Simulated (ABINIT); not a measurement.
# TiNi (Pm-3m) in ABINIT: notebook, part 2 of 3

ABINIT 10.8.3 (patched build). The steps go on from the part before.

### Step 3. Single point, PBEsol, collinear spin, ferromagnetic start

Contents of run.abi:

```
# Pseudopotentials
pp_dirpath "./"
pseudos "Ni.GGA_PBE-JTH.xml, Ti.GGA_PBE-JTH.xml"

# Structure
acell 2.98806613 2.98806613 2.98806613 Angstrom
rprim
     1.0000000000     0.0000000000     0.0000000000
     0.0000000000     1.0000000000     0.0000000000
     0.0000000000     0.0000000000     1.0000000000
ntypat 2
znucl 28 22
natom 2
typat 1 2
xred
     0.0000000000     0.0000000000     0.0000000000
     0.5000000000     0.5000000000     0.5000000000

# Plane-wave basis
ecut 41.0
pawecutdg 63.0

# k points
kptopt 1
ngkpt 7 7 7
nshiftk 1
shiftk 0.0 0.0 0.0

# Exchange and correlation
ixc -116133

# Bands and occupations
nband 20
occopt 3
tsmear 0.05 eV

# Spin
nsppol 2
spinat
     0.0000000000     0.0000000000     1.0000000000
     0.0000000000     0.0000000000     1.0000000000

# SCF cycle
nstep 100
tolvrs 1.0e-9

# Output
iomode 3
prtwf 0
prtden 0
prteig 0
prtebands 0
enunit 2
```

Potentials or basis: JTH PAW PBE v2.0.

The run is started by

```
abinit run.abi > log 2>&1
```

run.abo:

```text
.Version 10.8.3 of ABINIT
 Symmetries : space group Pm -3 m (#221); Bravais cP (primitive cubic)
================================================================================
 Values of the parameters that define the memory need of the present run
     intxc =       0    ionmov =       0      iscf =      17    lmnmax =      18
     lnmax =       6     mgfft =      36  mpssoang =       3    mqgrid =    3001
     natom =       2  nloc_mem =       2    nspden =       2   nspinor =       1
    nsppol =       2      nsym =      48    n1xccc =       1    ntypat =       2
    occopt =       3   xclevel =       2
       mpw =        2278          nfft =       46656          nkpt =          20
 PAW method is used; the additional fine FFT grid is defined by:
   mgfftf=        45    nfftf =     91125
================================================================================
================================================================================

--------------------------------------------------------------------------------
------------- Echo of variables that govern the present computation ------------
--------------------------------------------------------------------------------
 -outvars: echo values of preprocessed input variables --------
            acell      5.6466266318E+00  5.6466266318E+00  5.6466266318E+00 Bohr
              amu      5.86900000E+01  4.78800000E+01
             ecut      4.10000000E+01 Hartree
           enunit           2
              ixc     -116133
         kptrlatt        7    0    0      0    7    0      0    0    7
          kptrlen      3.95263864E+01
            natom           2
            nband          20
            ngfft          36      36      36
          ngfftdg          45      45      45
             nkpt          20
           nspden           2
           nsppol           2
            nstep         100
             nsym          48
           ntypat           2
           occopt           3
        pawecutdg      6.30000000E+01 Hartree
         pawxcdev           0
           prtden           0
        prtebands           0
           prteig           0
            prtwf           0
          spgroup         221
           spinat      0.0000000000E+00  0.0000000000E+00  1.0000000000E+00
                       0.0000000000E+00  0.0000000000E+00  1.0000000000E+00
           tolvrs      1.00000000E-09
           tsmear      1.83746611E-03 Hartree
            typat      1  2
           useylm           1
           xangst      0.0000000000E+00  0.0000000000E+00  0.0000000000E+00
                       1.4940330650E+00  1.4940330650E+00  1.4940330650E+00
            xcart      0.0000000000E+00  0.0000000000E+00  0.0000000000E+00
                       2.8233133159E+00  2.8233133159E+00  2.8233133159E+00
             xred      0.0000000000E+00  0.0000000000E+00  0.0000000000E+00
                       5.0000000000E-01  5.0000000000E-01  5.0000000000E-01
            znucl       28.00000   22.00000

================================================================================

 chkinp: Checking input parameters for consistency.

================================================================================
== DATASET  1 ==================================================================

--- !DatasetInfo
iteration_state: {dtset: 1, }
dimensions: {natom: 2, nkpt: 20, mband: 20, nsppol: 2, nspinor: 1, nspden: 2, mpw: 2278, }
cutoff_energies: {ecut:  41.0, pawecutdg:  63.0, }
electrons: {nelect:   3.00000000E+01, charge:   0.00000000E+00, occopt:   3.00000000E+00, tsmear:   1.83746611E-03, }
meta: {optdriver: 0, ionmov: 0, optcell: 0, iscf: 17, paral_kgb: 0, }
[... 143 lines left out ...]
    1      0.00000000000000     0.00000000000000     0.00000000000000
    2      1.49403306500000     1.49403306500000     1.49403306500000

 cartesian forces (hartree/bohr) at end:
    1     -0.00000000000000    -0.00000000000000    -0.00000000000000
    2     -0.00000000000000    -0.00000000000000    -0.00000000000000
 frms,max,avg= 0.0000000E+00 0.0000000E+00   0.000E+00  0.000E+00  0.000E+00 h/b

 cartesian forces (eV/Angstrom) at end:
    1     -0.00000000000000    -0.00000000000000    -0.00000000000000
    2     -0.00000000000000    -0.00000000000000    -0.00000000000000
 frms,max,avg= 0.0000000E+00 0.0000000E+00   0.000E+00  0.000E+00  0.000E+00 e/A
 length scales=  5.646626631801  5.646626631801  5.646626631801 bohr
              =  2.988066130000  2.988066130000  2.988066130000 angstroms
 Fermi (or HOMO) energy (hartree) =   0.36581   Average Vxc (hartree)=  -0.45371
 Magnetization (Bohr magneton)=  2.77931844E-06
 Total spin up =  1.50000014E+01   Total spin down =  1.49999986E+01
 Eigenvalues (hartree) for nkpt=  20  k points, SPIN UP:
 kpt#   1, nband= 20, wtk=  0.00292, kpt=  0.0000  0.0000  0.0000 (reduced coord)
  -3.42969   -1.97913   -1.97913   -1.97913   -1.72601   -0.85162   -0.85162   -0.85162
   0.07516    0.22077    0.22077    0.29156    0.29156    0.29156    0.38167    0.38167
   0.46141    0.46141    0.46141    0.68278
      occupation numbers for kpt#   1
   1.00000    1.00000    1.00000    1.00000    1.00000    1.00000    1.00000    1.00000
   1.00000    1.00000    1.00000    1.00000    1.00000    1.00000    0.00018    0.00018
   0.00000    0.00000    0.00000    0.00000
 prteigrs : prtvol=0 or 1, do not print more k-points.

 Eigenvalues (hartree) for nkpt=  20  k points, SPIN DOWN:
 kpt#   1, nband= 20, wtk=  0.00292, kpt=  0.0000  0.0000  0.0000 (reduced coord)
  -3.42969   -1.97913   -1.97913   -1.97913   -1.72601   -0.85162   -0.85162   -0.85162
   0.07516    0.22077    0.22077    0.29156    0.29156    0.29156    0.38167    0.38167
   0.46141    0.46141    0.46141    0.68278
      occupation numbers for kpt#   1
   1.00000    1.00000    1.00000    1.00000    1.00000    1.00000    1.00000    1.00000
   1.00000    1.00000    1.00000    1.00000    1.00000    1.00000    0.00018    0.00018
   0.00000    0.00000    0.00000    0.00000
 prteigrs : prtvol=0 or 1, do not print more k-points.

 Fermi (or HOMO) energy (eV) =   9.95422   Average Vxc (eV)= -12.34597
 Eigenvalues (   eV  ) for nkpt=  20  k points, SPIN UP:
 kpt#   1, nband= 20, wtk=  0.00292, kpt=  0.0000  0.0000  0.0000 (reduced coord)
 -93.32655  -53.85482  -53.85482  -53.85482  -46.96713  -23.17384  -23.17384  -23.17384
   2.04509    6.00756    6.00756    7.93384    7.93384    7.93384   10.38575   10.38575
  12.55570   12.55570   12.55570   18.57926
 prteigrs : prtvol=0 or 1, do not print more k-points.

 Eigenvalues (   eV  ) for nkpt=  20  k points, SPIN DOWN:
 kpt#   1, nband= 20, wtk=  0.00292, kpt=  0.0000  0.0000  0.0000 (reduced coord)
 -93.32655  -53.85482  -53.85482  -53.85482  -46.96713  -23.17384  -23.17384  -23.17384
   2.04509    6.00756    6.00756    7.93384    7.93384    7.93384   10.38576   10.38576
  12.55570   12.55570   12.55570   18.57926
 prteigrs : prtvol=0 or 1, do not print more k-points.

--- !EnergyTerms
iteration_state     : {dtset: 1, }
comment             : Components of total free energy in Hartree
kinetic             :  3.66218054997005E+01
hartree             :  5.70187299187692E+01
xc                  : -9.83047776128716E+00
Ewald energy        : -1.48255911770368E+02
psp_core            :  7.91290444060520E+00
local_psp           : -1.66858802789081E+02
PAW spherical_terms : -5.99686441686895E+00
internal            : -2.29388616878530E+02
'-kT*entropy'       : -6.86836679977829E-04
total_energy        : -2.29389303715210E+02
total_energy_eV     : -6.24200094409123E+03
...

--- !EnergyTermsDC
iteration_state     : {dtset: 1, }
comment             : '"Double-counting" decomposition of free energy'
band_energy         : -2.35308037810858E+01
Ewald energy        : -1.48255911770368E+02
psp_core            :  7.91290444060520E+00
xc_dc               : -5.45848252588444E+01
PAW spherical_terms : -1.09299843695900E+01
internal            : -2.29388620739283E+02
'-kT*entropy'       : -6.86836679977829E-04
total_energy_dc     : -2.29389307575963E+02
total_energy_dc_eV  : -6.24200104914767E+03
...

--- !EnergyTermsWithPAWCore
iteration_state     : {dtset: 1, }
comment             : 'Components of total free energy, including PAW core contributions'
Total energy        : -2.37241114468125E+03
Total energy DC     : -2.37241114854201E+03
Total energy (eV)   : -6.45565959921915E+04
Total energy DC (eV): -6.45565960972479E+04
...

 Cartesian components of stress tensor (hartree/bohr^3)
  sigma(1 1)=  9.44382839E-05  sigma(3 2)=  0.00000000E+00
  sigma(2 2)=  9.44382839E-05  sigma(3 1)=  0.00000000E+00
  sigma(3 3)=  9.44382839E-05  sigma(2 1)=  0.00000000E+00

-Cartesian components of stress tensor (GPa)         [Pressure= -2.7785E+00 GPa]
- sigma(1 1)=  2.77847024E+00  sigma(3 2)=  0.00000000E+00
- sigma(2 2)=  2.77847024E+00  sigma(3 1)=  0.00000000E+00
- sigma(3 3)=  2.77847024E+00  sigma(2 1)=  0.00000000E+00

== END DATASET(S) ==============================================================
================================================================================

 -outvars: echo values of variables after computation  --------
            acell      5.6466266318E+00  5.6466266318E+00  5.6466266318E+00 Bohr
           etotal     -2.2938930758E+02
            fcart     -0.0000000000E+00 -0.0000000000E+00 -0.0000000000E+00
                      -0.0000000000E+00 -0.0000000000E+00 -0.0000000000E+00
           strten      9.4438283932E-05  9.4438283932E-05  9.4438283932E-05
                       0.0000000000E+00  0.0000000000E+00  0.0000000000E+00
           xangst      0.0000000000E+00  0.0000000000E+00  0.0000000000E+00
                       1.4940330650E+00  1.4940330650E+00  1.4940330650E+00
             xred      0.0000000000E+00  0.0000000000E+00  0.0000000000E+00
                       5.0000000000E-01  5.0000000000E-01  5.0000000000E-01
 Calculation completed.
```

Results:

```yaml
Free_energy: -6242.0010 eV
Pressure: -2.8 GPa
Band_gap_on_the_k_mesh: none (metal or under the smearing width)
Net_moment: 0.00 μB per cell
Valence_electrons_inside_the_program's_atomic_spheres: Ni 15.88; Ti 10.18
```

Caveat: small starting moments can end in a higher magnetic state in this program; the PAW data sets were made with another functional, which shifts forces and pressure a little.

### Step 4. Single point, PBEsol, collinear spin, ferromagnetic start

Edit run.abi of step 3 so:

```diff
@@ -1,2 +1 @@
-# Pseudopotentials
 pp_dirpath "./"
@@ -4,4 +3,3 @@
 
-# Structure
-acell 2.98806613 2.98806613 2.98806613 Angstrom
+acell 5.646626628 5.646626628 5.646626628
 rprim
@@ -18,3 +16,2 @@
 
-# Plane-wave basis
 ecut 41.0
@@ -22,5 +19,4 @@
 
-# k points
 kptopt 1
-ngkpt 7 7 7
+ngkpt 5 5 5
 nshiftk 1
@@ -28,6 +24,4 @@
 
-# Exchange and correlation
 ixc -116133
 
-# Bands and occupations
 nband 20
@@ -36,3 +30,2 @@
 
-# Spin
 nsppol 2
@@ -42,3 +35,2 @@
 
-# SCF cycle
 nstep 100
@@ -46,3 +38,2 @@
 
-# Output
 iomode 3
@@ -53 +44,2 @@
 enunit 2
+prtvol 2
```

The run is started by

```
abinit run.abi > log 2>&1
```

Results (log left out):

```
Free energy                                           : -6241.9624 eV
Pressure                                              : -1.8 GPa
Band gap on the k mesh                                : none (metal or under the smearing width)
Net moment                                            : 0.00 μB per cell
Valence electrons inside the program's atomic spheres : Ni 15.88; Ti 10.17
```

Levels at points of the mesh, in eV from the Fermi level:
Spin up:
```csv
k point,band 12,band 13,band 14,band 15,band 16,band 17
"(0.00, 0.00, 0.00)",-1.87,-1.87,-1.87,0.54,0.54,2.67
```
Spin down:
| k point | band 12 | band 13 | band 14 | band 15 | band 16 | band 17 |
| --- | --- | --- | --- | --- | --- | --- |
| (0.00, 0.00, 0.00) | -1.87 | -1.87 | -1.87 | 0.54 | 0.54 | 2.67 |

Caveat: the k mesh is coarse (spacing up to 0.42 Å⁻¹), so the values aren't converged; small starting moments can end in a higher magnetic state in this program; the PAW data sets were made with another functional, which shifts forces and pressure a little.

(Part 2 of 3 ends here.)
